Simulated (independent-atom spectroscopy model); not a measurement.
Electron backscattering and penetration of Ta₆Fe₇

Material: Ta₆Fe₇, density 13.701 g/cm³ (from a DFT-relaxed cell). Monte Carlo simulation with 6000 electron tracks, free-atom Dirac elastic cross sections and the Joy-Luo stopping power; no straggling, secondaries or channelling.

Beam tilt 60° from the normal.

```
beam (keV)  backscatter coefficient  mean exit energy / beam energy  depth holding 99 % of tracks (nm)  median deposition depth (nm)  radius holding 90 % of exits (nm)
         3                     0.55                            0.76                                 37                           8.5                                 21
        20                     0.60                            0.82                                640                           170                                360
        25                     0.60                            0.82                                940                           250                                520
```

Run: 0.98 s of CPU time on 1 thread of Intel(R) Xeon(R) Processor @ 2.60GHz (shared host), peak memory 0.87 GiB.
